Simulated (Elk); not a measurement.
**Eigenvalues along a path: TePb**

```
cell (Å)
  0.0000 3.2310 3.2310
  3.2310 0.0000 3.2310
  3.2310 3.2310 0.0000
atom  nuclear charge  fractional position
  1  52.00  0.5000 0.5000 0.5000
  2  82.00  0.0000 0.0000 0.0000
```

The cell is entry 1538618 of the Crystallography Open Database, unrelaxed.

Level of theory: DFT with PBE, scalar-relativistic, in Elk 11.2.3 (with local patches); a Γ-centred 9×9×9 k mesh, Fermi–Dirac smearing of 0.054 eV, R·Kmax = 7.5, lmax = 8, sphere radii Te 2.79, Pb 3.00 bohr, no spin polarisation. all-electron APW+lo with Dirac cores.

Spin–orbit coupling is left out of the bands (the Dirac cores keep it), which matters for the heavy atoms. The Elk basis is close to the shipped one, so empty levels can be off by a tenth of an eV or more.

Path points, in fractions of the reciprocal vectors: Γ (0.000, 0.000, 0.000), X (0.500, 0.000, 0.500), U (0.625, 0.250, 0.625), K (0.375, 0.375, 0.750), L (0.500, 0.500, 0.500), W (0.500, 0.250, 0.750). The distance column jumps between branches of the path. Levels in eV from the valence-band top; bands 6 to 21, counted from the lowest band of the run. The gap is 0.73 eV.

```
# k(1/Å) point b6 b7 b8 b9 b10 b11 b12 b13 b14 b15 b16 b17 b18 b19 b20 b21
0.000 Γ -16.67 -16.67 -16.66 -16.66 -16.66 -12.03 -5.60 -1.36 -1.36 -1.36 4.08 4.08 4.08 5.81 5.81 5.81
0.093 - -16.67 -16.67 -16.66 -16.66 -16.66 -12.01 -5.69 -1.40 -1.40 -1.21 3.66 4.08 4.08 5.63 5.94 5.94
0.185 - -16.68 -16.67 -16.66 -16.66 -16.66 -11.93 -5.92 -1.51 -1.51 -0.83 2.78 4.09 4.09 5.25 6.31 6.31
0.278 - -16.68 -16.67 -16.66 -16.66 -16.66 -11.80 -6.21 -1.69 -1.69 -0.41 1.96 4.15 4.15 4.85 6.86 6.86
0.370 - -16.69 -16.66 -16.66 -16.65 -16.65 -11.62 -6.51 -1.89 -1.89 -0.49 1.78 4.27 4.27 4.47 7.54 7.54
0.463 - -16.70 -16.67 -16.66 -16.65 -16.65 -11.41 -6.79 -2.11 -2.11 -1.20 2.38 4.14 4.45 4.45 8.32 8.32
0.556 - -16.71 -16.67 -16.66 -16.65 -16.65 -11.16 -7.01 -2.32 -2.32 -2.07 3.29 3.86 4.68 4.68 8.78 8.95
0.648 - -16.71 -16.67 -16.66 -16.64 -16.64 -10.90 -7.17 -2.90 -2.50 -2.50 3.64 4.29 4.93 4.93 9.17 9.26
0.741 - -16.72 -16.67 -16.66 -16.64 -16.64 -10.66 -7.26 -3.62 -2.65 -2.65 3.47 5.17 5.17 5.28 9.61 9.64
0.833 - -16.73 -16.67 -16.66 -16.64 -16.64 -10.47 -7.30 -4.16 -2.75 -2.75 3.36 5.36 5.36 6.13 9.96 10.20
0.926 - -16.73 -16.67 -16.66 -16.63 -16.63 -10.36 -7.30 -4.47 -2.80 -2.80 3.30 5.47 5.47 6.65 10.22 10.81
0.972 X -16.73 -16.67 -16.66 -16.63 -16.63 -10.35 -7.29 -4.51 -2.81 -2.81 3.29 5.48 5.48 6.72 10.27 11.01
1.015 - -16.73 -16.67 -16.66 -16.63 -16.63 -10.34 -7.31 -4.50 -2.80 -2.80 3.32 5.44 5.45 6.71 10.32 11.05
1.101 - -16.73 -16.67 -16.66 -16.64 -16.63 -10.32 -7.43 -4.45 -2.74 -2.69 3.48 5.15 5.22 6.60 10.52 10.70
1.187 - -16.73 -16.67 -16.66 -16.64 -16.63 -10.29 -7.62 -4.36 -2.61 -2.50 3.73 4.66 4.91 6.39 9.88 10.15
1.273 - -16.72 -16.67 -16.67 -16.64 -16.64 -10.26 -7.86 -4.21 -2.42 -2.24 3.74 4.08 4.92 6.11 9.27 9.52
1.316 U -16.72 -16.67 -16.66 -16.64 -16.64 -10.25 -7.97 -4.13 -2.31 -2.09 3.58 3.78 5.14 5.95 8.97 9.22
1.912 K -16.72 -16.67 -16.66 -16.64 -16.64 -10.25 -7.97 -4.13 -2.31 -2.09 3.58 3.78 5.14 5.95 8.97 9.22
2.005 - -16.71 -16.67 -16.66 -16.64 -16.64 -10.28 -8.14 -3.90 -2.02 -1.73 3.06 3.14 5.59 5.91 8.35 8.62
2.099 - -16.70 -16.68 -16.65 -16.65 -16.64 -10.40 -8.18 -3.63 -1.68 -1.33 2.50 2.54 5.22 6.89 7.77 8.07
2.193 - -16.70 -16.68 -16.65 -16.65 -16.65 -10.61 -8.07 -3.32 -1.32 -0.91 1.98 2.04 4.87 7.23 7.59 7.99
2.287 - -16.69 -16.68 -16.66 -16.65 -16.65 -10.87 -7.83 -2.99 -0.99 -0.49 1.54 1.68 4.57 6.75 7.17 8.91
2.380 - -16.68 -16.68 -16.66 -16.65 -16.65 -11.14 -7.50 -2.65 -0.79 -0.19 1.31 1.57 4.33 6.34 6.80 8.80
2.474 - -16.68 -16.68 -16.66 -16.65 -16.65 -11.39 -7.12 -2.31 -0.79 -0.19 1.46 1.77 4.17 6.00 6.50 8.36
2.568 - -16.68 -16.68 -16.66 -16.66 -16.65 -11.61 -6.71 -1.99 -0.92 -0.44 1.95 2.22 4.07 5.75 6.25 7.53
2.662 - -16.68 -16.67 -16.66 -16.66 -16.66 -11.79 -6.30 -1.73 -1.09 -0.77 2.58 2.79 4.05 5.61 6.06 6.83
2.755 - -16.67 -16.67 -16.66 -16.66 -16.66 -11.92 -5.94 -1.53 -1.23 -1.06 3.25 3.38 4.06 5.62 5.92 6.29
2.849 - -16.67 -16.67 -16.66 -16.66 -16.66 -12.00 -5.69 -1.40 -1.33 -1.28 3.83 3.88 4.08 5.73 5.84 5.94
2.943 Γ -16.67 -16.67 -16.66 -16.66 -16.66 -12.03 -5.60 -1.36 -1.36 -1.36 4.08 4.08 4.08 5.81 5.81 5.81
3.031 - -16.67 -16.67 -16.66 -16.66 -16.66 -12.01 -5.68 -1.35 -1.35 -1.31 3.91 3.95 3.95 5.76 5.87 5.87
3.120 - -16.67 -16.67 -16.66 -16.66 -16.66 -11.94 -5.92 -1.33 -1.33 -1.18 3.49 3.63 3.63 5.68 6.03 6.03
3.209 - -16.67 -16.67 -16.66 -16.66 -16.66 -11.82 -6.26 -1.29 -1.29 -1.00 2.98 3.21 3.21 5.68 6.28 6.28
3.297 - -16.68 -16.68 -16.66 -16.65 -16.65 -11.66 -6.68 -1.24 -1.24 -0.80 2.48 2.77 2.77 5.80 6.62 6.62
3.386 - -16.68 -16.68 -16.66 -16.65 -16.65 -11.46 -7.13 -1.18 -1.18 -0.61 2.01 2.34 2.34 6.07 7.05 7.05
3.475 - -16.68 -16.68 -16.66 -16.65 -16.65 -11.23 -7.58 -1.10 -1.10 -0.44 1.59 1.96 1.96 6.49 7.55 7.55
3.563 - -16.69 -16.69 -16.66 -16.65 -16.65 -10.98 -8.00 -1.02 -1.02 -0.27 1.22 1.64 1.64 7.02 8.13 8.13
3.652 - -16.69 -16.69 -16.66 -16.64 -16.64 -10.76 -8.35 -0.95 -0.95 -0.12 0.94 1.41 1.41 7.66 8.76 8.76
3.741 - -16.69 -16.69 -16.66 -16.64 -16.64 -10.61 -8.56 -0.90 -0.90 -0.02 0.76 1.28 1.28 8.29 9.34 9.34
3.785 L -16.69 -16.69 -16.66 -16.64 -16.64 -10.59 -8.59 -0.90 -0.90 0.00 0.73 1.27 1.27 8.43 9.38 9.46
3.831 - -16.69 -16.69 -16.66 -16.64 -16.64 -10.59 -8.58 -0.99 -0.93 -0.09 0.80 1.30 1.40 8.35 9.27 9.45
3.922 - -16.69 -16.69 -16.66 -16.64 -16.64 -10.56 -8.54 -1.49 -1.22 -0.40 1.04 1.72 2.10 7.90 8.68 9.53
4.014 - -16.69 -16.68 -16.66 -16.65 -16.64 -10.50 -8.46 -2.09 -1.80 -0.49 1.17 2.49 2.97 7.40 8.03 9.69
4.106 - -16.70 -16.68 -16.66 -16.65 -16.64 -10.42 -8.36 -2.65 -2.42 -0.48 1.30 3.35 3.82 6.97 7.45 9.95
4.197 - -16.71 -16.68 -16.65 -16.65 -16.64 -10.34 -8.23 -3.13 -2.98 -0.44 1.43 4.18 4.56 6.68 7.00 10.30
4.289 - -16.71 -16.67 -16.65 -16.65 -16.64 -10.26 -8.11 -3.49 -3.41 -0.40 1.55 4.83 5.04 6.64 6.77 10.76
4.381 - -16.71 -16.67 -16.65 -16.65 -16.63 -10.21 -8.02 -3.72 -3.70 -0.38 1.63 5.16 5.21 6.78 6.80 11.16
4.472 W -16.72 -16.67 -16.66 -16.66 -16.64 -10.19 -7.99 -3.79 -3.79 -0.37 1.67 5.23 5.23 6.88 6.88 11.28
4.561 - -16.72 -16.67 -16.66 -16.65 -16.63 -10.20 -7.94 -4.01 -3.56 -0.72 2.09 4.74 5.68 6.37 7.53 11.05
4.649 - -16.72 -16.67 -16.66 -16.64 -16.63 -10.24 -7.80 -4.20 -3.31 -1.38 2.95 4.25 6.00 6.06 8.31 10.86
4.738 - -16.73 -16.67 -16.66 -16.64 -16.63 -10.28 -7.61 -4.35 -3.09 -2.01 3.82 3.91 5.74 6.37 9.20 10.70
4.826 - -16.73 -16.67 -16.66 -16.64 -16.63 -10.32 -7.43 -4.45 -2.92 -2.50 3.49 4.80 5.58 6.59 10.16 10.54
4.914 - -16.73 -16.67 -16.66 -16.63 -16.63 -10.34 -7.31 -4.50 -2.82 -2.77 3.32 5.40 5.49 6.70 10.32 11.06
4.959 X -16.73 -16.67 -16.66 -16.63 -16.63 -10.35 -7.29 -4.51 -2.81 -2.81 3.29 5.48 5.48 6.72 10.27 11.01
```

The Elk run behind this (2 atoms in its input) took 23 s on one thread of Arm Neoverse V2. The command was `OMP_NUM_THREADS=1 elk`. The host was shared with other jobs, which can slow a run.
